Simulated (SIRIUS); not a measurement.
Here is a SIRIUS 7.12.0 calculation.

The input sirius.json:

```json
{
  "control": {
    "processing_unit": "cpu",
    "verbosity": 2,
    "num_bands_to_print": 35,
    "print_forces": true,
    "print_stress": true
  },
  "parameters": {
    "electronic_structure_method": "pseudopotential",
    "xc_functionals": ["XC_GGA_X_PBE_SOL", "XC_GGA_C_PBE_SOL"],
    "gk_cutoff": 9.6,
    "pw_cutoff": 19.2,
    "ngridk": [4, 4, 2],
    "shiftk": [0, 0, 0],
    "smearing": "fermi_dirac",
    "smearing_width": 0.0018374661,
    "num_bands": 35,
    "num_mag_dims": 0,
    "num_dft_iter": 100,
    "energy_tol": 1e-08,
    "density_tol": 1e-06
  },
  "iterative_solver": {
    "type": "davidson",
    "min_tolerance": 1e-10
  },
  "mixer": {
    "type": "anderson",
    "beta": 0.7,
    "max_history": 8
  },
  "settings": {
    "tol_ne": 1e-10,
    "pseudo_grid_cutoff": 6.5
  },
  "unit_cell": {
    "lattice_vectors": [
      [0.807399649995, -0.59000491963, 0.0],
      [0.807399649995, 0.59000491963, 0.0],
      [-0.293063965192, 0.0, 1.743801686274]
    ],
    "lattice_vectors_scale": 5.4811209356,
    "atom_coordinate_units": "lattice",
    "atom_types": ["Cu", "O"],
    "atom_files": {
      "O": "O.json",
      "Cu": "Cu.json"
    },
    "atoms": {
      "Cu": [
        [0.5, 0.0, 0.5],
        [0.0, 0.5, 0.0]
      ],
      "O": [
        [0.4184, 0.5816, 0.75],
        [0.5816, 0.4184, 0.25]
      ]
    }
  }
}
```

Potentials or basis: PseudoDojo 0.4.1 PBE standard (scalar relativistic).

Launch:

```sh
$ upf_to_json O.upf
$ upf_to_json Cu.upf
$ OMP_NUM_THREADS=1 sirius.scf --input=sirius.json --output=out.json --task=0
```

(1) What does it give for the band gap on the k mesh?

(2) Estimate the pressure.

(3) Predict the largest force.

Answers

(1) none (metal or under the smearing width).

(2) -3.1 GPa.

(3) 0.393 eV/Å.

Caveat: the k mesh is coarse (spacing up to 0.62 Å⁻¹), so the values aren't converged; the potentials were made for another functional, which shifts forces and pressure; the run has no spin polarisation; semilocal functionals often make such compounds metallic where correlation or magnetic order opens a gap, which also shifts bond lengths.

The PBEsol single point behind this (4 atoms in its input) needed 91 s of wall time on one thread of Intel Xeon at 2.5 GHz (Skylake/Cascade Lake). The host was shared with other jobs, which can slow a run.
